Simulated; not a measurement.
## Two runs on MoIr

The cell comes from COD entry 1523679, which wasn't checked; take it as a given geometry.

First run: DFT, PBE, all-electron PAW with datasets made for the crystal, scalar-relativistic.

Command: `dft run input.yaml --threads 1 --pin off --max-ram 3072MiB --backend cpu --events-out ev --progress --plain --runs-dir out` The run took about 170 s on 1 thread of a shared machine.

```yaml
crystal:
  lattice:
    - [4.429, 0.0, 0.0]
    - [0.0, 2.752, 0.0]
    - [0.0, 0.0, 4.804]
  atoms:
    - { symbol: Mo, position: [0.25, 0.0, 0.167] }
    - { symbol: Mo, position: [0.75, 0.0, 0.833] }
    - { symbol: Ir, position: [0.25, 0.5, 0.667] }
    - { symbol: Ir, position: [0.75, 0.5, 0.333] }
kpoints:
  mp_grid: { grid: [8, 13, 8] }
  band_path:
    path:
      - [0.0, 0.0, 0.0]
      - [0.5, 0.0, 0.0]
      - [0.5, 0.5, 0.0]
      - [0.0, 0.5, 0.0]
      - [0.0, 0.0, 0.0]
      - [0.0, 0.0, 0.5]
      - [0.5, 0.0, 0.5]
      - [0.5, 0.5, 0.5]
      - [0.0, 0.5, 0.5]
    npoints: 8
scf:
  occupations: { method: fermi_dirac, width: 0.03 }
hamiltonian:
  xc: pbe
  pseudopotentials: { kind: all_electron, datasets: crystal }
output:
  forces: true
  stress: true
  eigenvalues: true
  efg: { contact_densities: true }
```

Result: converged; pressure 6.89 GPa; largest force 0.668 eV/Å; no gap on the k mesh; 12 SCF iterations.

Spin–orbit coupling is left out, though it moves levels of the heavy atoms by tenths of an eV or more.

The input is then changed:

```diff
@@ -24,7 +24,7 @@
     npoints: 8
 scf:
-  occupations: { method: fermi_dirac, width: 0.03 }
+  occupations: { method: gaussian, width: 0.001 }
 hamiltonian:
-  xc: pbe
+  xc: r2scan
   pseudopotentials: { kind: all_electron, datasets: crystal }
 output:
```

Q: What does the second run give?

A: It converged; pressure 1.81 GPa; largest force 0.702 eV/Å; no gap on the k mesh; 12 SCF iterations.
